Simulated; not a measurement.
A run of the program:

The input input.yaml:

```yaml
crystal:
  lattice:
    - [2.98806613, 0.0, 0.0]
    - [0.0, 2.98806613, 0.0]
    - [0.0, 0.0, 2.98806613]
  atoms:
    - { symbol: Ni, position: [0.0, 0.0, 0.0], spin: 0.5 }
    - { symbol: Ti, position: [0.5, 0.5, 0.5], spin: 0.5 }
hamiltonian:
  xc: pbe
  pseudopotentials: { kind: paw }
magnetization:
  spin_polarized: true
  initial_magnetization: 1.0
  spin_locking: { lock_magnetization: hard }
kpoints:
  mp_grid: { grid: [8, 8, 8] }
scf:
  occupations: { method: fermi_dirac, width: 0.05 }
  lower_state_search: "off"
output:
  forces: true
  stress: true
  eigenvalues: true
```

Potentials or basis: built-in PAW.

Launch:

```console
$ dft run input.yaml --threads 2 --pin off --max-ram 5632MiB --backend cpu --events-out ev --progress --plain --runs-dir out
```

Hardware: 2 threads of Intel(R) Xeon(R) Platinum 8488C (Sapphire Rapids), with other jobs on the host.

Q: Estimate the wall time of this run.

A: Wall time 2.2 s on 2 threads of Intel(R) Xeon(R) Platinum 8488C (Sapphire Rapids) (shared host), peak memory 0.35 GiB. Counts: scf iterations 11, plane waves 485, k points 35, bands 20.
